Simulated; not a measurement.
# KNbO3: the cost of one run

Method: DFT PBEsol, frozen-core PAW and all-electron LAPW, scalar-relativistic unless said.

## Step 1: The starting structure

The structure is cubic, space group Pm-3m (No. 221). Conventional cell: a = 4.029 Å, b = 4.029 Å, c = 4.029 Å, α = 90.00°, β = 90.00°, γ = 90.00°. Around K (site symmetry m-3m) lie 12 O at 2.85 Å. Nb (site symmetry m-3m) is surrounded by 6 O at 2.01 Å. O (site symmetry 4/mmm) has 2 Nb at 2.01 Å and 4 K at 2.85 Å as nearest neighbours.

As a file:

```cif
data_structure
_symmetry_space_group_name_H-M 'Pm-3m'
_symmetry_Int_Tables_number 221
_cell_length_a 4.0292
_cell_length_b 4.0292
_cell_length_c 4.0292
_cell_angle_alpha 90.000
_cell_angle_beta 90.000
_cell_angle_gamma 90.000
_cell_volume 65.41
loop_
_atom_site_label
_atom_site_type_symbol
_atom_site_symmetry_multiplicity
_atom_site_Wyckoff_symbol
_atom_site_fract_x
_atom_site_fract_y
_atom_site_fract_z
_atom_site_occupancy
K1 K 1 a 0.00000 0.00000 0.00000 1
Nb1 Nb 1 b 0.50000 0.50000 0.50000 1
O1 O 3 c 0.00000 0.50000 0.50000 1
```

Cartesian axes are those of the input's lattice vectors. The structure goes back to a database entry.

## Step 2: Cell and atoms relaxed, PAW

Input file input.yaml:

```yaml
crystal:
  lattice:
    - [4.02918278, 0.0, 0.0]
    - [0.0, 4.02918278, 0.0]
    - [0.0, 0.0, 4.02918278]
  atoms:
    - { symbol: K, position: [0.0, 0.0, 0.0] }
    - { symbol: Nb, position: [0.5, 0.5, 0.5] }
    - { symbol: O, position: [0.0, 0.5, 0.5] }
    - { symbol: O, position: [0.5, 0.0, 0.5] }
    - { symbol: O, position: [0.5, 0.5, 0.0] }
kpoints:
  mp_grid: { grid: [8, 8, 8] }
scf:
  occupations: { method: fermi_dirac, width: 0.08 }
hamiltonian:
  xc: pbesol
  pseudopotentials: { kind: paw }
relax:
  f_tol: 0.002
  max_steps: 80
  cell: {}
output:
  forces: true
  stress: true
```

On the command line:

```
$ dft run input.yaml --threads 2 --pin off --max-ram 6144MiB --backend cpu --events-out ev --progress --plain --runs-dir out
```

Q: Estimate wall time and peak memory on 2 threads of Intel Xeon Platinum 8488C (Sapphire Rapids), shared host.

About 6.8 s, with a peak of 0.41 GiB.
